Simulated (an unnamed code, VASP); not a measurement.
**TlCl: VASP beside the unnamed code**

run.py

```python
from ase.calculators.vasp import Vasp
from ase.dft.bandgap import bandgap
from ase.io import read

atoms = read('TlCl.xyz')
calc = Vasp(
    directory='calc',
    xc='lda',
    pp='LDA',
    setups='gw',
    prec='Accurate',
    encut=550,
    ediff=1e-06,
    ismear=0,
    sigma=0.1,
    lreal=False,
    lasph=True,
    nelm=60,
    algo='Normal',
    isif=2,
    lwave=False,
    lcharg=True,
    lelf=True,
    lvhar=True,
    kpts=[7, 7, 7],
    gamma=True,
    nbands=18,
)
atoms.calc = calc

print('energy (eV):', atoms.get_potential_energy())
print('free energy (eV):', atoms.get_potential_energy(force_consistent=True))
print('forces (eV/A):')
print(atoms.get_forces())
print('stress (eV/A^3, Voigt):', atoms.get_stress())
print('Fermi level (eV):', calc.get_fermi_level())
gap, top, bottom = bandgap(calc)
print('band gap (eV):', gap, 'from (spin, k, band)', top, 'to', bottom)
```

The input TlCl.xyz:

```xyz
2
Lattice="3.8340000000 0.0000000000 0.0000000000 0.0000000000 3.8340000000 0.0000000000 0.0000000000 0.0000000000 3.8340000000" Properties=species:S:1:pos:R:3 pbc="T T T"
Tl     0.0000000000      0.0000000000      0.0000000000
Cl     1.9170000000      1.9170000000      1.9170000000
```

Contents of input.yaml:

```yaml
crystal:
  lattice:
    - [3.834, 0.0, 0.0]
    - [0.0, 3.834, 0.0]
    - [0.0, 0.0, 3.834]
  atoms:
    - { symbol: Tl, position: [0.0, 0.0, 0.0] }
    - { symbol: Cl, position: [0.5, 0.5, 0.5] }
hamiltonian:
  xc: lda
  pseudopotentials: { kind: paw }
kpoints:
  mp_grid: { grid: [7, 7, 7] }
scf:
  occupations: { method: gaussian, width: 0.1 }
output:
  forces: true
  stress: true
  eigenvalues: true
  write_density: true
  write_potential: true
  elf: true
  volumetric_format: npy
```

Alike in both runs: task single point; functional LDA; k mesh 7 × 7 × 7; occupations gaussian, width 0.1 eV; no spin polarisation.

|  | VASP | unnamed code |
| --- | --- | --- |
| version | VASP 6.6.1 | unnamed code |
| potentials or method | VASP PAW LDA potentials, release 64 (Tl_d_GW, Cl_GW) | unnamed-code PAW |
| plane-wave cutoff (eV) | 550 | 420 |
| valence electrons in the cell | 22 | 20 |

```csv
,VASP,unnamed code,unnamed code less VASP
gap on the k mesh at the Fermi level (eV),2.34,2.35,+0.015
least direct gap on the mesh (eV),2.34,2.35,+0.015
pressure (GPa),-3.2,-3.2,+0.04
```

The two sets of potentials don't hold the same shells in valence.

Caveats: spin-orbit coupling is left out, which as a rule narrows the gap of such compounds by several tenths of an eV; an odd mesh through Γ misses points on the zone boundary, where band edges often lie (VASP); odd divisions of the mesh miss points on the zone boundary, where band edges often lie, so the gap on the mesh can be too wide (unnamed code); the PAW data sets come from PBE, with cores solved anew for the run's functional, which leaves a small shift of forces and pressure (unnamed code). LDA gaps usually lie below the measured ones, often by a third to a half.

Cost of the runs:

- unnamed code: 2 s of wall time on 2 threads of an Intel Xeon at 2.5 GHz (Skylake/Cascade Lake), started by `dft run input.yaml --threads 2 --pin off --max-ram 5632MiB --backend cpu --events-out ev --progress --plain --runs-dir out`.

Each time is that of a single run on a shared host, so it is rough. A run may also have computed things that aren't shown. The unnamed code was a development build. These times show the scale of the cost.
